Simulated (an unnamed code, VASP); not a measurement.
## ZrS in VASP and in the unnamed code

```
CELL_PARAMETERS angstrom
0.00000 2.61350 2.61350
2.61350 0.00000 2.61350
2.61350 2.61350 0.00000
ATOMIC_POSITIONS crystal
Zr 0.00000 0.00000 0.00000
S 0.50000 0.50000 0.50000
```

Alike in both runs: functional PBE; k mesh 8 × 8 × 8; occupations fermi-dirac, width 0.02 eV; no spin polarisation.

The unnamed code relaxed the structure, and its values are those at the end. VASP's run is a single point on that final structure, the one shown.

```csv
,VASP,unnamed code
version,VASP 6.6.1,unnamed code
potentials or method,"VASP PAW PBE potentials, release 64 (Zr_sv, S), cutoff 520 eV","all-electron LAPW, scalar-relativistic"
```

|  | VASP | unnamed code | unnamed code less VASP |
| --- | --- | --- | --- |
| pressure (GPa) | 0.0 | 0.0 | +0.01 |

The unnamed code ran all-electron here, so the differences hold the error of VASP's frozen core and of both bases.

Cost of the runs:

|  | VASP | unnamed code |
| --- | --- | --- |
| wall time | not given | 6 s |
| run on | 1 core | 1 thread |
| processor | AMD EPYC 7R13 (Zen 3) | AMD EPYC 9R45 (Zen 5) |
| launch command | `mpirun -np 1 vasp_std > vasp.out` | `dft run input.yaml --threads 1 --pin off --max-ram 2048MiB --backend cpu --events-out ev --progress --plain --runs-dir out` |

Each run was timed once on a host shared with other jobs, which can slow it. The unnamed code's time covers its whole relaxation, of 4 steps. The unnamed code was a development build.
